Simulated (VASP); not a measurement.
A run of VASP 6.6.1:

Contents of INCAR:

```
SYSTEM = GeSe
ALGO     = Fast           ! electronic algorithm
EDIFF    = 1E-6           ! SCF threshold, eV
ENCUT    = 520            ! plane-wave cutoff, eV
GGA      = PE             ! functional
ISIF     = 2              ! what is computed and relaxed
ISMEAR   = 0              ! smearing method
LASPH    = .True.         ! aspherical terms in the spheres
LCHARG   = .True.         ! write CHGCAR
LELF     = .True.         ! ELF
LREAL    = .False.        ! projectors in reciprocal space
LVHAR    = .True.       
LWAVE    = .False.        ! write WAVECAR
NBANDS   = 17             ! bands
NELM     = 100            ! most SCF steps
PREC     = Accurate       ! precision mode
SIGMA    = 0.1            ! smearing width, eV
```

File KPOINTS:

```
k-points
0
Gamma
  12 12 12
  0 0 0
```

Contents of POSCAR:

```
GeSe
1.0
   -0.0517878854      2.6743219086      2.7287497405
    2.6743219086     -0.0517878854      2.7287497405
    2.7348721694      2.7348721694     -0.1123381462
Ge Se
1 1
Direct
   -0.0151066786      0.0151066786      0.0000000000
    0.5151066786      0.4848933214      0.5000000000
```

Potentials or basis: VASP PAW PBE potentials, release 64 (Ge_d, Se).

Command:

```console
$ cat potpaw_PBE.64/Ge_d/POTCAR potpaw_PBE.64/Se/POTCAR > POTCAR
$ mpirun -np 1 vasp_std > vasp.out
```

Hardware: 1 thread of AMD EPYC 9R45 (Zen 5) (shared host).

Q: Estimate the wall time of this run.

A: Wall time 2.7 min on 1 thread of AMD EPYC 9R45 (Zen 5), with other jobs on the host, peak memory 0.41 GiB. Counts: scf iterations 12, k points 476.
